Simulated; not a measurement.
Debugging a check of forces and pressure against finite differences of YbP (distorted cell) (unnamed code's Python interface).

`fdcheck.py`:
```python
"""Forces and pressure of YbP against finite differences of the energy, atoms off their sites."""

import dft
import numpy as np

params = {
    "filling": "fermi_dirac",
    "width_ev": 0.1,
    "functional": "lda",
    "ecut": 540,
    "kmesh": (6, 6, 6),
    "scf_tol": 1e-09,
}

vectors0 = np.array([
    [-0.01188, 2.72957, 2.69697],
    [2.7506, -0.0568, 2.74189],
    [2.71538, 2.73927, -0.02158],
])
sites = [
    ("Yb", (0.50143, 0.49658, 0.5034)),
    ("P", (0.99862, 0.99267, 0.0089)),
]


def crystal_on(cell):
    crystal = dft.Crystal(lattice=dft.Lattice.of(cell))
    for symbol, position in sites:
        crystal = crystal.atom(symbol, position)
    return crystal


def main() -> None:
    def solve(crystal):
        return (
            crystal.calculation()
            .occupations(params["filling"], width=params["width_ev"])
            .functional(params["functional"])
            .basis(10 * dft.bohr)
            .basis(params["ecut"], xc_grid=2)
            .kpoints(*params["kmesh"])
            .scf(tolerance=params["scf_tol"])
            .forces()
            .stress()
            .run(threads=1)
        ).report


    centre = solve(crystal_on(vectors0))
    start = crystal_on(vectors0)
    # central difference: F = -(E(+h) - E(-h)) / 2h
    print(f"force on atom 1 along y: analytic {centre['forces_ev_ang'][1][1]:.4f} eV/A")
    for h in (0.004, 0.016):
        shift = np.eye(3)[1] * h @ np.linalg.inv(vectors0)
        plus, minus = (solve(start.move(1, to=np.array(sites[1][1]) + sign * shift))["lagrangian_ev"] for sign in (1, -1))
        print(f"  step {h} A: numerical {-(plus - minus) / (2 * h):.4f} eV/A")
    # P = -dF/dV; the difference feels the change of the plane-wave count with the cell
    volume = abs(np.linalg.det(vectors0))
    larger, smaller = (solve(crystal_on(vectors0 * (1 + sign * 0.005) ** (1 / 3)))["lagrangian_ev"] for sign in (1, -1))
    numerical = -(larger - smaller) / (0.01 * volume) * 160.21766
    print(f"pressure: analytic {np.trace(centre['stress_gpa']) / 3:.3f}, numerical {numerical:.3f} GPa")


if __name__ == "__main__":
    main()
```

```console
$ python fdcheck.py
Traceback (most recent call last):
  File "fdcheck.py", line 65, in <module>
    main()
    ~~~~^^
  File "fdcheck.py", line 49, in main
    centre = solve(crystal_on(vectors0))
  File "fdcheck.py", line 39, in solve
    .basis(10 * dft.bohr)
     ~~~~~^^^^^^^^^^^^^^^^^^
  ...
dft.errors.InputError: .basis: cutoff is an energy (a number in eV, or e.g. 30 * az.Ry), got a length: Length(angstrom=5.291772109029999)
```
(Library frames cut from the traceback.)

What is wrong, and how is it mended?

The fault: the cutoff is given as a length, not an energy. The change:

```diff
--- before
+++ after
@@ -38,3 +38,2 @@
             .functional(params["functional"])
-            .basis(10 * dft.bohr)
             .basis(params["ecut"], xc_grid=2)
```

After the fix:

```console
$ python fdcheck.py
DeckWarning: output.stress: scf.convergence.dr2_threshold = 1e-9 eV is looser than the 2e-10 eV advised for a printed stress (1e-10 eV for each atom of the cell: 2). What an SCF threshold leaves in a [...]
force on atom 1 along y: analytic -0.0461 eV/A
  step 0.004 A: numerical -0.0461 eV/A
  step 0.016 A: numerical -0.0461 eV/A
pressure: analytic -1.243, numerical -1.242 GPa
```
(Warnings from the package without file and line, shortened.)

Notes:
- Semilocal functionals put the nearly full 4f shell of Yb too close to the Fermi level.
- For a metal this k-point mesh is coarse: on a finer one energies can move by several to tens of meV an atom and pressures by half a GPa or more, differences at one mesh by less.
- Pressure is positive in compression.
- The cell is a database structure, distorted on purpose.
- The central difference errs as the square of the step, so the shorter step is the fairer test; what remains comes from the finite grid and the SCF threshold.
- Run time: 100 s on 1 thread of Arm Neoverse V1 (shared host), peak memory 0.5 GiB.
